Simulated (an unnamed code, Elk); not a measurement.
## Na: eigenvalues along the path

```
Na
1.0
     3.79195    0.00000    0.00000
    -1.89597    3.28392    0.00000
     0.00000    0.00000    6.19476
Na
2
Direct
  0.33333 0.66667 0.25000
  0.66667 0.33333 0.75000
```

Atom numbers follow the list: Na1, Na2.

Structure: COD 9011000, as refined from experiment and not relaxed. The listed cell was then made from it by scaling, straining or moving an atom.

These are results of DFT, PBE, all-electron APW+lo, Dirac cores, scalar-relativistic bands in Elk 11.2.3 with local patches, not measurements.

Settings: a Γ-centred 9×9×5 k mesh, Fermi–Dirac smearing of 0.0816 eV, R·Kmax = 8 on the mean sphere radius, lmax = 10, no spin polarisation; local orbitals for empty d or f shells were added to the species files; the unnamed code's LAPW agrees with Elk's plain run of this crystal in finding no gap (where the two part, Elk's levels and gaps are left out).

Path points, in fractions of the reciprocal vectors: Γ (0.000, 0.000, 0.000), M (0.500, 0.000, 0.000), K (0.333, 0.333, 0.000), A (0.000, 0.000, 0.500), L (0.500, 0.000, 0.500), H (0.333, 0.333, 0.500). Levels in eV from the Fermi level; bands 9 to 20, counted from the lowest band of the run. The gap is zero.

```
# k(1/Å) point b9 b10 b11 b12 b13 b14 b15 b16 b17 b18 b19 b20
0.000 Γ -3.22 0.53 0.89 9.74 9.74 10.05 10.05 10.24 11.36 11.81 12.17 12.88
0.191 - -3.07 0.66 1.03 7.72 8.82 9.22 11.03 11.05 11.12 12.05 12.09 12.30
0.383 - -2.65 1.04 1.44 5.55 7.99 8.08 8.87 10.04 11.12 11.59 11.68 12.03
0.574 - -1.94 1.69 2.07 3.65 6.91 6.91 7.40 8.77 10.44 11.21 11.42 11.60
0.765 - -0.96 1.69 2.60 3.24 5.21 5.61 7.04 8.03 10.03 10.93 11.05 11.42
0.957 M 0.22 0.31 3.76 3.77 4.21 4.45 6.92 7.81 9.90 10.83 10.92 11.33
1.095 - 0.29 0.39 3.83 3.84 4.27 4.32 6.02 8.74 9.03 9.62 12.23 12.57
1.233 - 0.50 0.60 3.63 4.03 4.05 4.46 5.55 7.32 8.29 10.75 13.95 14.07
1.371 - 0.84 0.95 2.51 4.36 4.40 4.74 5.74 6.02 7.08 12.59 14.87 15.41
1.509 K 1.27 1.44 1.44 4.82 4.82 4.94 4.96 6.19 6.19 14.28 14.54 14.54
1.693 - 0.02 2.18 2.23 3.53 4.32 5.65 5.77 6.39 7.03 13.10 13.48 14.86
1.877 - -1.13 2.44 2.63 3.28 3.97 6.71 6.90 7.36 8.08 12.06 12.49 13.85
2.061 - -2.03 1.60 2.01 4.62 5.05 8.02 8.26 8.58 9.25 11.26 11.71 13.05
2.245 - -2.69 1.00 1.40 6.19 6.57 9.56 9.80 9.87 10.26 10.85 11.35 12.57
2.430 - -3.09 0.65 1.02 7.99 8.30 10.21 10.21 11.14 11.31 11.65 12.16 12.33
2.614 Γ -3.22 0.53 0.89 9.74 9.74 10.05 10.05 10.24 11.36 11.81 12.17 12.88
2.783 - -3.11 -0.48 2.09 9.21 9.83 9.83 10.11 10.11 11.00 11.42 12.38 12.38
2.952 - -2.77 -1.45 3.64 7.25 10.06 10.06 10.28 10.28 11.15 11.52 11.68 11.68
3.121 A -2.22 -2.22 5.36 5.36 10.32 10.32 10.32 10.32 11.37 11.37 11.37 11.37
3.280 - -2.12 -2.12 5.44 5.44 8.90 8.90 9.78 9.78 10.81 10.81 12.08 12.08
3.440 - -1.83 -1.83 5.66 5.66 7.16 7.16 9.08 9.08 10.01 10.01 13.29 13.29
3.599 - -1.34 -1.34 5.27 5.27 6.29 6.29 8.50 8.50 9.34 9.34 13.00 13.00
3.759 - -0.67 -0.67 3.82 3.82 6.73 6.73 8.09 8.09 8.88 8.88 11.64 11.64
3.918 - 0.18 0.18 2.47 2.47 7.26 7.26 7.84 7.84 8.68 8.68 10.50 10.50
4.077 L 1.02 1.02 1.46 1.46 7.51 7.51 7.76 7.76 8.72 8.72 9.95 9.95
4.216 - 1.09 1.09 1.53 1.53 6.27 6.27 8.59 8.59 8.84 8.84 10.48 10.48
4.354 - 1.28 1.28 1.74 1.74 4.92 4.92 8.91 8.91 9.22 9.22 11.86 11.86
4.492 - 1.62 1.62 2.06 2.06 3.69 3.69 9.24 9.24 9.61 9.61 11.16 11.16
4.630 H 2.01 2.01 2.18 2.18 2.97 2.97 9.59 9.59 9.84 9.84 10.40 10.40
4.814 - 0.95 0.95 2.93 2.93 3.63 3.63 8.59 8.59 10.50 10.50 11.06 11.06
4.998 - -0.16 -0.16 4.01 4.01 4.68 4.68 7.58 7.58 11.46 11.46 11.95 11.95
5.182 - -1.05 -1.05 5.33 5.33 5.72 5.72 7.03 7.03 12.09 12.09 12.22 12.22
5.366 - -1.70 -1.70 5.75 5.75 6.91 6.91 7.90 7.90 11.69 11.69 11.83 11.83
5.550 - -2.09 -2.09 5.47 5.47 8.71 8.71 9.39 9.39 11.38 11.38 11.51 11.51
5.734 A -2.22 -2.22 5.36 5.36 10.32 10.32 10.32 10.32 11.37 11.37 11.37 11.37
```

Wall-clock times with 2 atoms in the input: unnamed code, 7 s on one thread (processor not recorded). Time covers all that its run computed. The unnamed code was a development build.
